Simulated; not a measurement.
# W3N4: the cost of one run

Computed with an electronic-structure code (DFT PBE, scalar-relativistic, plane waves, PAW, unless a step's input says otherwise).

3 further runs of the same task are left out: 3 set aside as unsound or not needed. Runs told in other sessions of the task aren't counted.

## 1. The structure to begin with

The structure is cubic, space group Pm-3m (No. 221). The conventional cell has a = 4.216 Å, b = 4.216 Å, c = 4.216 Å, α = 90.00°, β = 90.00°, γ = 90.00°. W (site symmetry 4/mmm) is surrounded by 6 N at 2.11 Å. Around N (site symmetry m-3m) lie 6 W at 2.11 Å. N (site symmetry 4/mmm) is surrounded by 4 W at 2.11 Å.

Structure file:

```
CELL_PARAMETERS angstrom
4.21614 0.00000 0.00000
0.00000 4.21614 0.00000
0.00000 0.00000 4.21614
ATOMIC_POSITIONS crystal
W 0.50000 0.50000 0.00000
W 0.00000 0.50000 0.50000
W 0.50000 0.00000 0.50000
N 0.50000 0.50000 0.50000
N 0.50000 0.00000 0.00000
N 0.00000 0.50000 0.00000
N 0.00000 0.00000 0.50000
```

This cell was relaxed beforehand with the same method: volume 10.71 Å³/atom, gap on the mesh none (metal).

## 2. The reference cell

The reference gives a free energy of -32690.8051 eV, pressure 0.02 GPa, largest force 0.000 eV/Å and gap on the mesh none (metal). It was computed beforehand with the settings of the runs below.

## 3. The disturbance

Atom 6 moved 0.75 Å. Displacements in the unstrained cell, with the mean shift removed:

| atom | ux (Å) | uy (Å) | uz (Å) |
| --- | --- | --- | --- |
| W1 | 0.042 | 0.037 | -0.091 |
| W2 | 0.042 | 0.037 | -0.091 |
| W3 | 0.042 | 0.037 | -0.091 |
| N4 | 0.042 | 0.037 | -0.091 |
| N5 | 0.042 | 0.037 | -0.091 |
| N6 | -0.253 | -0.219 | 0.549 |
| N7 | 0.042 | 0.037 | -0.091 |

## 4. The disturbed cell, one point

The input, input.yaml:

```yaml
crystal:
  lattice:
    - [4.2161367386, 0.0, 0.0]
    - [0.0, 4.2161367386, 0.0]
    - [0.0, 0.0, 4.2161367386]
  atoms:
    - { symbol: W, position: [0.5100064849, 0.5086641543, -0.0216933457] }
    - { symbol: W, position: [0.0100064849, 0.5086641543, 0.4783066543] }
    - { symbol: W, position: [0.5100064849, 0.0086641543, 0.4783066543] }
    - { symbol: "N", position: [0.5100064849, 0.5086641543, 0.4783066543] }
    - { symbol: "N", position: [0.5100064849, 0.0086641543, -0.0216933457] }
    - { symbol: "N", position: [-0.0600389096, 0.4480150744, 0.1301600744] }
    - { symbol: "N", position: [0.0100064849, 0.0086641543, 0.4783066543] }
basis:
  ecutwfc: 420
kpoints:
  mp_grid: { grid: [8, 8, 8] }
hamiltonian:
  xc: pbe
scf:
  occupations: { method: gaussian, width: 0.15 }
output:
  forces: true
  stress: true
  eigenvalues: true
```

Run with:

```console
$ dft run input.yaml --threads 2 --pin off --max-ram 5120MiB --backend cpu --events-out ev --progress --plain --runs-dir out
```

What time and memory should one allow on 2 threads of Intel Xeon 6975P-C (Granite Rapids), shared host?

About 16 s, with a peak of 0.76 GiB.
